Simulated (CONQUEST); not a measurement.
ZnS under changes of volume

One of the cells (19.727 Å³/atom); the others are scaled copies at fixed shape and fractional positions:

```xyz
4
Lattice="3.8212 0.0000 0.0000 0.0000 3.8212 0.0000 0.0000 0.0000 5.4040" Properties=species:S:1:pos:R:3 pbc="T T T"
Zn    0.0000    1.9106    1.3510
Zn    1.9106    0.0000    4.0530
S     0.0000    0.0000    0.0000
S     1.9106    1.9106    2.7020
```

| Item | Value |
| --- | --- |
| Program | CONQUEST 1.3 |
| Functional | PBEsol |
| Potentials or basis | PseudoDojo NC PBEsol, DZP, grid of 36 × 36 × 60 points |
| k mesh | 7 × 7 × 5 |
| Occupations | fermi-dirac, width 0.05 eV |
| Spin | no spin polarisation |

```tsv
volume (Å³/atom)	energy over the lowest point (meV/atom)	pressure (GPa)	gap on the mesh (eV)
18.543	?	?	?
18.938	10.46	3.8	2.44
19.332	3.28	2.1	2.33
19.727	0.00	0.6	2.22
20.121	0.69	-1.1	2.11
20.516	4.89	-2.3	2.01
20.910	11.99	-3.4	1.92
```

Question: What does the run at 18.543 Å³/atom give?

Answer: Energy over the lowest point 21.90 meV/atom; pressure 5.5 GPa; gap on the mesh 2.56 eV.

Worked out: A Birch-Murnaghan fit of order 3 (a polynomial in V^(-2/3)) to the other rows has its minimum at 19.85 Å³/atom with B0 = V·E''(V) = 75 GPa and B' = 3.9. It gives 22.39 meV/atom at 18.543 Å³/atom, against the run's 21.90, and -dE/dV = 5.8 GPa, against 5.5. A straight line through the other rows of the gap, of slope -5.29 eV per unit of ln V, extrapolates to 2.55 eV, against the run's 2.56.

Energies are extrapolated to zero smearing.

Caveats: an odd mesh through Γ misses points on the zone boundary, where band edges often lie; the basis of atomic orbitals isn't converged, which shifts pressures, moduli and gaps; the run breaks the cell's symmetry a little (some runs).

Timing: 7 timed runs behind this (PBEsol equation of state) took 22 to 25 s of wall time each (median 23 s), on one thread of Intel Xeon 6975P-C (Granite Rapids). Launch command: `OMP_NUM_THREADS=1 Conquest`. The hosts were shared with other jobs, which can slow a run.
